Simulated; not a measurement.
**Computed properties of TePt**

```
Te Pt
1.0
     1.98157    1.14406    6.66103
    -1.98157    1.14406    6.66103
     0.00000   -2.28812    6.66103
Te Pt
2 2
Direct
  0.59800 0.59800 0.59800
  0.40200 0.40200 0.40200
  0.87033 0.87033 0.87033
  0.12967 0.12967 0.12967
```

Atoms are numbered in the order listed.

The conventional cell has a = 3.963 Å, b = 3.963 Å, c = 19.983 Å, α = 90.00°, β = 90.00°, γ = 120.00°. Te (atom 1) has 3 Pt at 2.59 Å as nearest neighbours. Around Pt (atom 3) lie 3 Te at 2.59 Å and 3 Pt at 2.72 Å.

The cell comes from COD entry 1535251, which wasn't checked; take it as a given geometry. It differs from other determinations.

No spin–orbit coupling, which matters for the heavy atoms here.

Levels of theory: DFT, PBE, all-electron LAPW, scalar-relativistic; DFT, PBE, PAW with the program's default frozen-core files, scalar-relativistic.

For LAPW: a Γ-centred 11×11×11 k mesh, Fermi–Dirac smearing of 0.08 eV, basis error target 0.5 meV/atom, no spin polarisation. PAW takes a cutoff of 420 eV at this cell. The runs share mesh, smearing and spin set-up. Values come from LAPW unless marked.

```
Bader charges (from the PAW run) : Te1 +0.40, Pt3 -0.40 e
Volume per atom                  : 152.9 bohr³
```

**Question.** Predict this quantity. Density of states at the Fermi level (0.2 eV bin).

**Answer.** 1.89 states/eV per cell.

**Question.** Predict this quantity. Pressure at this cell.

**Answer.** 5.04 GPa.

**Question.** Predict this quantity. Löwdin charges (with 0.41 e of the cell spilling out of the atomic basis, so their sizes and signs hang on that basis).

**Answer.** Te1 0.08, Pt3 0.12 e.

**Question.** Give the computed value. Largest force.

**Answer.** 0.366 eV/Å on Te1.

**Question.** Band gap: what does the calculation give?

**Answer.** none: bands cross the Fermi level, a metal.

**Question.** Predict this quantity. Stress xx, yy, zz (compression positive).

**Answer.** 5.38, 5.38, 4.38 GPa.

Run times: of two timed runs behind this (inputs of 4 atoms), the shorter took 72 s of wall time and the longer 8.4 min, on one thread (processor not recorded). The program was a development build.
